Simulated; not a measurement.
Superlattices of relaxed bulk MgO (P6_3mc, not its usual structure, 12.18 Å³/atom, gap on the mesh 3.41 eV) and ZnO in the same structure; m/n counts planes of the exchanged element, first for MgO. Cell and atoms are relaxed, and the formation energy counts from both relaxed end members.

These are results of DFT PBE, scalar-relativistic, plane waves, PAW, not measurements.

Cutoff 420 eV, Gaussian smearing of 0.02 eV, energies at zero smearing, symmetry of each start kept, no spin polarisation.

```json
{"start": "2/2 along [001]", "atoms": "8", "k mesh": "12×12×4", "formation energy (meV/atom)": "-2.0", "volume (Å³/atom)": "12.26", "gap on the mesh (eV)": "1.58"}
{"start": "4/4 along [001]", "atoms": "16", "k mesh": "12×12×2", "formation energy (meV/atom)": "-0.6", "volume (Å³/atom)": "12.26", "gap on the mesh (eV)": "1.28"}
{"start": "1/3 along [001]", "atoms": "8", "k mesh": "12×12×4", "formation energy (meV/atom)": "-2.3", "volume (Å³/atom)": "12.29", "gap on the mesh (eV)": "1.16"}
{"start": "2/4 along [001]", "atoms": "12", "k mesh": "12×12×2", "formation energy (meV/atom)": "-1.2", "volume (Å³/atom)": "12.28", "gap on the mesh (eV)": "1.19"}
```

Run times: 9 timed runs behind this (inputs of 2 to 16 atoms) took 5.3 s to 6.3 min of wall time each (median 40 s), on 1 to 4 threads of Arm Neoverse V1 or Intel Xeon Platinum 8259CL (Skylake/Cascade Lake), where recorded. Some hosts were shared with other jobs. The program was a development build.
